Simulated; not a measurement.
Debugging a comparison of magnetic orders of VRu, space group Pm-3m (the DFT code, driven from Python).

Script `vru_orders.py`:
```python
"""Magnetic orders of VRu compared."""

import dft as az
import numpy as np


def count_gap(report):
    # lowest empty less highest filled band, counting bands; zero where they overlap
    return max(report.get("gap_by_band_count_ev") or 0.0, 0.0)

CELL = [
    (2.99, 0.0, 0.0),
    (0.0, 5.98, 0.0),
    (0.0, 0.0, 2.99),
]
ATOMS = [
    ("V", (0.5, 0.25, 0.5)),
    ("Ru", (0.0, 0.0, 0.0)),
    ("V", (0.5, 0.75, 0.5)),
    ("Ru", (0.0, 0.5, 0.0)),
]


def build(moments):
    crystal = az.Crystal(lattice=az.Lattice.of(CELL))
    for (symbol, position), moment in zip(ATOMS, moments):
        crystal = crystal.atom(symbol, position, moment=moment or None)
    return crystal


def main() -> None:
    # starting moments in muB, one an atom
    orders = {
        "FM": [1.2, 0, 1.2, 0],
        "AFM": [1.2, 0, -1.2, 0],
    }

    rows = []
    for label, moments in orders.items():
        base = (
            build(moments).calculation()
            .functional(az.Functional.LDA)
            .basis(420)  # plane waves up to this kinetic energy
            .kpoints(9, 5, 9)
            .occupations(az.OccupationsMethod.GAUSSIAN, width=0.05)  # the run then minimises F = E - TS
            .scf(max_iterations=3)
            .spin("collinear")
            .band_table()  # levels at the mesh points
        )
        summary = base.run(threads=1).report
        rows.append((label, summary["free_energy_ev"], summary["magnetization_mub"], summary["absolute_magnetization_mub"], max(abs(m) for m in summary["site_moments_mub"]), count_gap(summary)))
        print(label, "site moments:", [round(m, 2) for m in summary["site_moments_mub"]])

    # the same cell with no spin polarisation
    plain = (
        build([0] * len(ATOMS)).calculation()
        .functional(az.Functional.LDA)
        .basis(420)
        .kpoints(9, 5, 9)  # sampling of the Brillouin zone
        .occupations(az.OccupationsMethod.GAUSSIAN, width=0.05)  # fractional filling near the Fermi level
        .scf(max_iterations=3)
        .band_table()  # levels at the mesh points
    )
    summary = plain.run(threads=1).report
    rows.append(("NM", summary["free_energy_ev"], 0.0, 0.0, 0.0, count_gap(summary)))

    lowest = min(row[1] for row in rows)
    rows = [(row[0], 1000 * (row[1] - lowest) / 2, *row[2:]) for row in sorted(rows, key=lambda row: row[1])]
    for row in rows:
        print("; ".join(f"{name} = {round(v, 4) if isinstance(v, float) else v}" for name, v in zip(["order", "meV/magnetic atom", "net muB", "absolute muB", "largest site muB", "gap by band count eV"], row)))
    print("lowest of these starts:", rows[0][0])


if __name__ == "__main__":
    main()
```

`python vru_orders.py` gives:
```text
Traceback (most recent call last):
  File "vru_orders.py", line 75, in <module>
    main()
    ~~~~^^
  File "vru_orders.py", line 50, in main
    summary = base.run(threads=1).report
              ~~~~~~~~^^^^^^^^^^^
  ...
dft.NonConvergedError: did not converge after 3 iterations: onsite_residual = 4.00e-2 (threshold 1.00e-7), under the density mixer `msr1`, which `scf.mixing.algorithm: auto` chose by the deck's other keys (type `scf.mixing.algorithm: msr1` to keep it); raise `scf.max_iter`, which need not help a stalled SCF, or adjust the mixing (`scf.mixing`) or, under a smearing, its width (`scf.occupations.width`, in either direction: another width is another result); this SCF holds its density and magnetisation to the symmetry operations that it keeps, and cannot end on a state that breaks one of them: if the state sought breaks one, re-run with `crystal.symmetry.detect: false`, without `crystal.symmetry.time_reversal: true`, on a non-collinear deck whose state breaks time reversal, with `crystal.symmetry.time_reversal: false` beside it (there exact exchange or a DFT+U term alone can polarise the run; a magnetic state wants starting moments), where the deck allows it (that run may end on another state, and need not converge either); the iterations of this SCF solved its open shells (`scf.mixing.spin_hold`): under `scf.lower_state_search: off` none does, but the run then seeks no lower state [...]
```
(Library frames cut from the traceback.)

Find the fault and give the corrected script.

The fault: the SCF is allowed too few iterations. The change:

```diff
--- before
+++ after
@@ -45,3 +45,2 @@
             .occupations(az.OccupationsMethod.GAUSSIAN, width=0.05)  # the run then minimises F = E - TS
-            .scf(max_iterations=3)
             .spin("collinear")
@@ -60,3 +59,2 @@
         .occupations(az.OccupationsMethod.GAUSSIAN, width=0.05)  # fractional filling near the Fermi level
-        .scf(max_iterations=3)
         .band_table()  # levels at the mesh points
```

After the fix:

```console
$ python vru_orders.py
RunWarning: the starting moments were not kept: the SCF closed with an absolute magnetisation of 1.3e-3 μB, where they sum to 2.4 μB in size (2 sites). That is at most 0.1 of that sum. The system's moment may be that small; this SCF shows only that its start [...]
FM site moments: [0.0, 0.0, 0.0, 0.0]
AFM site moments: [-0.0, -0.0, 0.0, 0.0]
order = AFM; meV/magnetic atom = 0.0; net muB = 0.0; absolute muB = 0.0; largest site muB = 0.0; gap by band count eV = 0.0
order = FM; meV/magnetic atom = 0.0; net muB = 0.0013; absolute muB = 0.0013; largest site muB = 0.0005; gap by band count eV = 0.0
order = NM; meV/magnetic atom = 0.0; net muB = 0.0; absolute muB = 0.0; largest site muB = 0.0; gap by band count eV = 0.0
lowest of these starts: AFM
```
(Warnings from the package without file and line, shortened, repeats left out.)

The SCF didn't keep the moments it started from (some shrank, vanished or turned); what is printed is the state reached. The mesh is modest for a metal, so energies can be off by several to tens of meV an atom and pressures by half a GPa or more; differences at equal mesh fare better. A gap by band count of zero or less means overlapping bands, a metal. The structure is a deposited one; some such entries were measured under pressure or heat, so a shift against it needn't be the functional's error alone. Gaps and levels are Kohn-Sham values on a finite set of k-points, without spin-orbit coupling. Each row is the state reached from that start at the given structure, not necessarily the lowest of its order; other orders weren't tried. Timing: 45 s on 1 thread of Intel(R) Xeon(R) 6975P-C (Granite Rapids), with other jobs on the host, peak memory 0.58 GiB.
